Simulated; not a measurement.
## Run record: NiS

System: NiS, a measured crystal structure (space group P6_3/mmc); the cell holds 4 atoms. The computed pressure is over 10 GPa in size, so the cell is far from the computed equilibrium volume (the chosen U may not suit it). Source: COD entry 1010435; the sample's temperature and pressure aren't taken into account, and it need not be the stable phase.

All numbers below come from DFT, PBE+U, PAW, plane waves, scalar-relativistic (development build ahead of 0.2.0).

Input file:

```yaml
crystal:
  lattice:
    - [3.42000135, 0.0, 0.0]
    - [-1.71000068, 2.96180805, 0.0]
    - [0.0, 0.0, 5.3]
  atoms:
    - { symbol: Ni, position: [0.0, 0.0, 0.0], spin: 2.0 }
    - { symbol: Ni, position: [0.0, 0.0, 0.5], spin: -2.0 }
    - { symbol: S, position: [0.33333333, 0.66666667, 0.25] }
    - { symbol: S, position: [0.66666667, 0.33333333, 0.75] }
magnetization:
  spin_polarized: true
hamiltonian:
  xc: pbe
  pseudopotentials: { kind: paw }
  hubbard: { sites: [{ species: Ni, l: d, u_eff: 6.2 }] }
basis:
  ecutwfc: 420
kpoints:
  mp_grid: { grid: [8, 8, 5] }
scf:
  occupations: { method: fermi_dirac, width: 0.02 }
  lower_state_search: "off"
  n_extra_bands: 12
  max_iter: 50
output:
  forces: true
  stress: true
```

What the program printed (shortened):

```
Ni: projections on atomic orbitals take those of the free atom [Ne] 3s2 3p6 3d8 4s2, of charge +0.00 (hamiltonian.pseudopotentials.projection_atoms); the dataset's partial waves leave at most 1.6e-6 of an orbital's norm unspanned inside its sphere
S: projections on atomic orbitals take those of the free atom [Ne] 3s2 3p4, of charge +0.00 (hamiltonian.pseudopotentials.projection_atoms); the dataset's partial waves leave at most 1.6e-7 of an orbital's norm unspanned inside its sphere
scf.n_extra_bands = 12 over 24 filled bands (N_el = 48.0): the run solves 36 bands
Pseudopotentials: kind: paw
Pseudopotential: Ni, paw, valence charge 18, recommended cutoff 420 eV (normal), Ni.paw
Pseudopotential: S, paw, valence charge 6, recommended cutoff 420 eV (normal), S.paw
Functional definition: PBE
Crystal: 4 atoms, lattice volume = 53.686 Å³
Basis set: ecut = 420 eV, 1085 PW (Γ), exchange–correlation on 48×48×72 points (8 copies of the dense FFT grid, shifted against one another)
Bands: 36, of which v1, the nominal top of the filled ones, is band 24 counted from 1 (23 counted from 0)
Symmetry: 12 space group operations
Space group: P-3m1 (ITA 164), of the structure as read, at distance tolerance 3.8e-5 Å
Magnetic group: BNS 194.269 (UNI 1499), of the structure as read, at distance tolerance 3.8e-5 Å
k-points: 40 of 320
Non-local potential: Ni, projectors of the file, l = 0: 3, l = 1: 2, l = 2: 3, l = 3: 1
Non-local potential: S, projectors of the file, l = 0: 2, l = 1: 2, l = 2: 2
Initial density: superposition of atomic densities (chi_scale 0.1, normalization cell)
Starting moments: Σ|m| = 4 μB on 2 of 4 sites
Starting magnetic order: altermagnet, g-wave, bulk spin-momentum locking; spin-degenerate planes through Γ normal to [0 0 1], [1 -1 0], [1 2 0], [2 1 0] of the run's lattice
Initial wavefunctions: pseudopotential atomic-orbital guess
Functional: x = pbe(κ = 0.804, μ = 0.2195149727645171), c = pbe(β = 0.06672455060314922)
SCF iter   1: F=—  HF=-13478.056913 eV  |F-HF|=—  |Δ(HF+E_count)|=         —  Δρ=1.37e-1 (↑1.37e-1 ↓1.37e-1)  dr2=1.21e1  dr2_m=5.65e0  M=-0.000 μB ∫|m|=1.632 μB  β_m=0.30  ethr=3.10e-3  ⟨swp⟩=5.5  Hψ=11655  notcnv=0  defer=62
preconditioner: auto → Kerker (q_TF=auto, 2.678 Å⁻¹)  [metal: Δε(μ)=0.041 eV  Ē_g=13.481 eV  σ=0.020 eV  W_gap=0.40  n_scr=22 (ndim 8)  ℏωp=28.7 eV  f_vac=0.000  D(μ)=2.60/eV (n_scr^D=22)]
spin=Collinear: Kerker preconditioning applied to the charge; magnetization (m = ρ↑ − ρ↓) channel mixes plain (no charge-response kernel on spin).
SCF iter   2: F=—  HF=-13478.130565 eV  |F-HF|=—  |Δ(HF+E_count)|=   7.37e-2  Δρ=7.19e-2 (↑7.19e-2 ↓7.19e-2)  dr2=3.87e-1  dr2_m=2.25e0  M=0.000 μB ∫|m|=2.579 μB  β_m=0.30  ethr=3.10e-3  ⟨swp⟩=3.0  Hψ=6429  notcnv=0  defer=356
Mixer restart at iter 2: flushing history
preconditioner: auto → Resta (q_TF=auto, 2.678 Å⁻¹)  ε∞=5.9  [insulator: Δε(μ)=0.237 eV  Ē_g=12.964 eV  σ=0.020 eV  W_gap=0.99  n_scr=22 (ndim 8)  ℏωp=28.7 eV  f_vac=0.000  D(μ)=0.01/eV (n_scr^D=0)  ε∞_Penn≈5.9]
spin=Collinear: Resta preconditioning applied to the charge; magnetization (m = ρ↑ − ρ↓) channel mixes plain (no charge-response kernel on spin).
spin-set hold released at iteration 2 (the charge has settled, or the pull on large starting moments outlasts its swing): the magnetisation degrees of freedom join the quasi-Newton model from the next iteration; the mixer history was flushed
SCF iter   3: F=—  HF=-13479.004814 eV  |F-HF|=—  |Δ(HF+E_count)|=   8.74e-1  Δρ=5.41e-2 (↑5.41e-2 ↓5.41e-2)  dr2=3.14e-1  dr2_m=1.29e0  M=-0.000 μB ∫|m|=2.515 μB  β_m=0.65  ethr=8.06e-4  ⟨swp⟩=2.0  Hψ=5021  notcnv=0  defer=382
SCF iter   4: F=—  HF=-13481.184408 eV  |F-HF|=—  |Δ(HF+E_count)|=    2.18e0  Δρ=6.72e-2 (↑6.71e-2 ↓6.72e-2)  dr2=5.30e0  dr2_m=3.86e-1  M=0.000 μB ∫|m|=3.108 μB  β_m=0.46  ethr=6.54e-4  ⟨swp⟩=3.4  Hψ=6142  notcnv=0  defer=382  recentre
SCF iter   5: F=—  HF=-13480.374601 eV  |F-HF|=—  |Δ(HF+E_count)|=   8.10e-1  Δρ=2.30e-2 (↑2.30e-2 ↓2.30e-2)  dr2=4.14e-1  dr2_m=1.46e-1  M=0.000 μB ∫|m|=2.930 μB  β_m=0.73  ethr=6.54e-4  ⟨swp⟩=3.0  Hψ=6414  notcnv=0  defer=440
SCF iter   6: F=—  HF=-13480.413065 eV  |F-HF|=—  |Δ(HF+E_count)|=   3.85e-2  Δρ=1.10e-2 (↑1.10e-2 ↓1.09e-2)  dr2=5.69e-2  dr2_m=3.99e-2  M=0.000 μB ∫|m|=2.977 μB  β_m=0.72  ethr=6.54e-4  ⟨swp⟩=2.8  Hψ=4726  notcnv=0  defer=440
SCF iter   7: F=—  HF=-13480.436912 eV  |F-HF|=—  |Δ(HF+E_count)|=   2.38e-2  Δρ=4.30e-3 (↑3.98e-3 ↓4.30e-3)  dr2=9.84e-3  dr2_m=4.89e-3  M=-0.000 μB ∫|m|=3.040 μB  β_m=0.86  ethr=1.19e-4  ⟨swp⟩=2.0  Hψ=3713  notcnv=0  defer=428
SCF iter   8: F=—  HF=-13480.439415 eV  |F-HF|=—  |Δ(HF+E_count)|=   2.50e-3  Δρ=1.66e-3 (↑1.66e-3 ↓4.98e-4)  dr2=1.48e-3  dr2_m=2.52e-4  M=0.000 μB ∫|m|=3.067 μB  β_m=0.70  ethr=2.05e-5  ⟨swp⟩=2.1  Hψ=3387  notcnv=0  defer=428
SCF iter   9: F=—  HF=-13480.439321 eV  |F-HF|=—  |Δ(HF+E_count)|=   9.36e-5  Δρ=4.80e-4 (↑2.33e-4 ↓4.80e-4)  dr2=1.15e-4  dr2_m=2.58e-5  M=0.000 μB ∫|m|=3.071 μB  β_m=0.75  ethr=3.07e-6  ⟨swp⟩=2.0  Hψ=4028  notcnv=0  defer=428
SCF iter  10: F=—  HF=-13480.439351 eV  |F-HF|=—  |Δ(HF+E_count)|=   2.98e-5  Δρ=1.21e-4 (↑1.21e-4 ↓1.19e-4)  dr2=5.46e-6  dr2_m=3.24e-6  M=0.000 μB ∫|m|=3.071 μB  β_m=0.87  ethr=2.39e-7  ⟨swp⟩=2.4  Hψ=3927  notcnv=0  defer=428
SCF iter  11: F=—  HF=-13480.439377 eV  |F-HF|=—  |Δ(HF+E_count)|=   2.56e-5  Δρ=7.02e-5 (↑6.09e-5 ↓7.02e-5)  dr2=4.36e-6  dr2_m=8.38e-7  M=0.000 μB ∫|m|=3.071 μB  β_m=0.94  ethr=1.14e-8  ⟨swp⟩=2.0  Hψ=4371  notcnv=0  defer=428
SCF iter  12: F=-13480.439377 eV  HF=-13480.439377 eV  |F-HF|=2.07e-8  |Δ(HF+E_count)|=   4.35e-7  Δρ=8.58e-6 (↑7.26e-6 ↓8.58e-6)  dr2=6.67e-8  dr2_m=1.47e-8  M=0.000 μB ∫|m|=3.070 μB  ethr=2.08e-10  ⟨swp⟩=4.0  Hψ=10223  notcnv=0
SCF 1 converged in 12 iterations: F = -13480.439377 eV  dr2 = 6.67e-8
  greatest PAW one-centre occupation: 1.002 electrons in one spin orbital (limit 2), on the Ni atom at site 0 (counted from 0), in its partial waves of l = 1
SCF converged after 12 iterations
Magnetization: 0.0000 μB (24.0000 up, 24.0000 down)
Absolute magnetization: 3.0716 μB (∫|ρ↑−ρ↓|, with the PAW one-centre terms)
Spin contamination: 1.6936 ħ² per cell (⟨S²⟩ above its minimum at these occupations)
Per-site moments (μB) at R_I (Å): [(1.3528, 0.9808), (-1.3528, 0.9808), (-5.0709e-6, 0.9808), (-5.0709e-6, 0.9808)]
Free energy (F): -13480.439377 eV
Harris-Foulkes:  -13480.439377 eV  (|F-HF|=2.07e-8)
Internal energy: -13480.439377 eV  (E = F + TS)
E sigma→0 (E₀):  -13480.439377 eV
Fermi energy:    13.368689 eV
--- Per-component energies (eV) ---
  E_band       = -748.803347
  E_kinetic    = 778.423191
  E_local      = -8930.720990  (includes V_loc(G=0)·N_el)
  E_nonlocal   = 1340.538305
  E_hartree    = 3786.105184
  E_xc         = -363.875668
  E_vxc        = -393.761608  (∫ρ·V_xc dr)
  E_hubbard    = 3.255239  (on-site DFT+U / exact-exchange correction)
  E_vhub       = -46.507010  (the Hubbard potential's part of the band-sum identity)
  E_paw        = -4466.229967  (= ΣΔE_a)
  E_vpaw       = -1068.966089  (= ΣTr[D̂ρ^β])
  E_aug_tail   = 0.001084  (compensation charges beyond the density's cutoff)
  E_ewald      = -5627.935756
  E_smearing   = -0.000000  (= −TS)
  E_closure    = -0.000000  (closes the sum)
  Σ components = -13480.439377   (vs F -13480.439377, Δ=0.00e0)
--- Forces (eV/Å), atoms counted from 1 ---
  atom   1  Ni     0.00000000     0.00000000     0.00000000
  atom   2  Ni     0.00000000     0.00000000     0.00000000
  atom   3  S      0.00000000     0.00000000    -0.00000024
  atom   4  S     -0.00000000    -0.00000000     0.00000024
  max |Σ_I F_I| component: 1.85e-17 eV/Å
--- Stress (GPa, compression-positive) ---
       14.219069      -0.000000       0.000000
       -0.000000      14.219069      -0.000000
        0.000000      -0.000000      16.877446
  P = ⅓ Tr σ = 15.1052 GPa (151.052 kbar)
```

The log names the space group P-3m1, not the crystal's P6_3/mmc, as the starting moments make like atoms unequal.

A static U favours moments and orbital order; the result depends on U and need not be the measured state. Only one magnetic start was run, with no search, so the state need not be the lowest.

The run took 16 s on 2 threads of x86-64 server CPU, with other jobs on the host, peak memory 0.48 GiB.
